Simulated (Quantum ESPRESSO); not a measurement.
A calculation with Quantum ESPRESSO 7.5 of Sn2Pt (ASE script, structure from a P1 CIF):

run.py

```python
import numpy as np
from ase.calculators.espresso import Espresso, EspressoProfile
from ase.io import read

atoms = read('Sn2Pt.cif')

input_data = {
    'control': {'calculation': 'scf', 'prefix': 'pwscf', 'outdir': './tmp', 'tprnfor': True, 'tstress': True, 'disk_io': 'nowf'},
    'system': {'ecutwfc': 60.0, 'ecutrho': 480.0, 'nbnd': 31, 'occupations': 'smearing', 'smearing': 'fd', 'degauss': 0.00367493},
    'electrons': {'conv_thr': 6e-10, 'electron_maxstep': 120, 'mixing_beta': 0.5},
}
pseudopotentials = {'Pt': 'pt_pbe_v1.4.uspp.F.UPF', 'Sn': 'Sn_pbe_v1.uspp.F.UPF'}
profile = EspressoProfile(command='pw.x', pseudo_dir='pseudo')
dft = Espresso(profile=profile, input_data=input_data, pseudopotentials=pseudopotentials, kpts=(7, 7, 7), koffset=(0, 0, 0))
atoms.calc = dft

print(f'energy {atoms.get_potential_energy():.8f} eV')
print('forces (eV/A)')
print(np.round(atoms.get_forces(), 6))
print('stress (eV/A^3, Voigt)')
print(np.round(atoms.get_stress(), 8))
print(f'Fermi level {dft.get_fermi_level():.4f} eV')
```

Sn2Pt.cif

```cif
data_Sn2Pt
_cell_length_a 4.54316107
_cell_length_b 4.54316107
_cell_length_c 4.54316107
_cell_angle_alpha 60.00000000
_cell_angle_beta 60.00000000
_cell_angle_gamma 60.00000000
_space_group_name_H-M_alt 'P1'
_space_group_name_Hall 'P 1'
_space_group_IT_number 1
loop_
_space_group_symop_operation_xyz
'x,y,z'
loop_
_atom_site_label
_atom_site_type_symbol
_atom_site_symmetry_multiplicity
_atom_site_Wyckoff_symbol
_atom_site_fract_x
_atom_site_fract_y
_atom_site_fract_z
_atom_site_occupancy
Pt1 Pt 1 a 0.0000000000 0.0000000000 0.0000000000 1
Sn1 Sn 1 a 0.7500000000 0.7500000000 0.7500000000 1
Sn2 Sn 1 a 0.2500000000 0.2500000000 0.2500000000 1
```

Potentials or basis: SSSP 1.3 efficiency PBE.

Run with:

```console
$ OMP_NUM_THREADS=1 python run.py
```

**Question.** Write the same calculation in another form: native input, structure typed inline.

**Answer.** As run:

The input pw.in:

```
&CONTROL
  calculation = 'scf'
  prefix = 'pwscf'
  outdir = './tmp'
  pseudo_dir = './pseudo'
  tprnfor = .true.
  tstress = .true.
  disk_io = 'nowf'
/
&SYSTEM
  ibrav = 0
  nat = 3
  ntyp = 2
  ecutwfc = 60
  ecutrho = 480
  nbnd = 31
  occupations = 'smearing'
  smearing = 'fd'
  degauss = 0.00367493
/
&ELECTRONS
  conv_thr = 6d-10
  electron_maxstep = 120
  mixing_beta = 0.5
/
ATOMIC_SPECIES
Pt   195.0840 pt_pbe_v1.4.uspp.F.UPF
Sn   118.7100 Sn_pbe_v1.uspp.F.UPF
CELL_PARAMETERS angstrom
   0.0000000000    3.2125000000    3.2125000000
   3.2125000000    0.0000000000    3.2125000000
   3.2125000000    3.2125000000    0.0000000000
ATOMIC_POSITIONS crystal
Pt     0.0000000000    0.0000000000    0.0000000000
Sn     0.7500000000    0.7500000000    0.7500000000
Sn     0.2500000000    0.2500000000    0.2500000000
K_POINTS automatic
7 7 7 0 0 0
```

Potentials or basis: SSSP 1.3 efficiency PBE.

Command:

```bash
$ OMP_NUM_THREADS=1 pw.x -in pw.in > pw.out
```

Both were run:

|  | ASE script, structure from a P1 CIF | native input, structure typed inline |
| --- | --- | --- |
| Pressure | 6.4 GPa | 6.4 GPa |
| Band gap on the k mesh | none (metal or under the smearing width) | none (metal or under the smearing width) |

Keys that steer only the numerical path or the files written may differ.

Timing: of two timed runs behind this (PBE single point; inputs of 3 atoms), the shorter took 70 s of wall time and the longer 2.2 min, on one thread of Arm Neoverse V1. The hosts were shared with other jobs, which can slow a run.
